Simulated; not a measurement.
# Computed properties of HfRh3

```
Hf Rh
1.0
     3.91100    0.00000    0.00000
     0.00000    3.91100    0.00000
     0.00000    0.00000    3.91100
Hf Rh
1 3
Direct
  0.00000 0.00000 0.00000
  0.00000 0.50000 0.50000
  0.50000 0.00000 0.50000
  0.50000 0.50000 0.00000
```

Atom numbers follow the list: Hf1, Rh2, Rh3, Rh4.

The geometry is COD entry 1537856, unchecked; take it as a test cell.

Spin polarisation is left out, and whether a magnetic state lies lower isn't shown here.

Spin–orbit coupling is left out, though it moves levels of the heavy atoms by tenths of an eV or more.

Computed with an electronic-structure code, DFT, PBE, all-electron LAPW, scalar-relativistic.

Numerical set-up: a Γ-centred 9×9×9 k mesh, Fermi–Dirac smearing of 0.05 eV, basis error target 0.5 meV/atom, no spin polarisation.

```yaml
Pressure_at_this_cell: 6.24 GPa
Band_gap: "none: with an odd electron count and no spin polarisation the bands can't all be full, a metal in this set-up (spin order or a larger cell could open a gap)"
Density_of_states_at_the_Fermi_level_0.2_eV_bin: 3.58 states/eV per cell
Löwdin_charges_with_0.31_e_of_the_cell_spilling_out_of_the_atomic_basis_so_their_sizes_and_signs_hang_on_that_basis: Hf1 0.18, Rh2 0.04 e
Volume_per_atom: 14.96 Å³
```

Time and hardware: the run behind this (4 atoms in its input) needed 1.9 min on one thread (processor not recorded). The program was a development build.
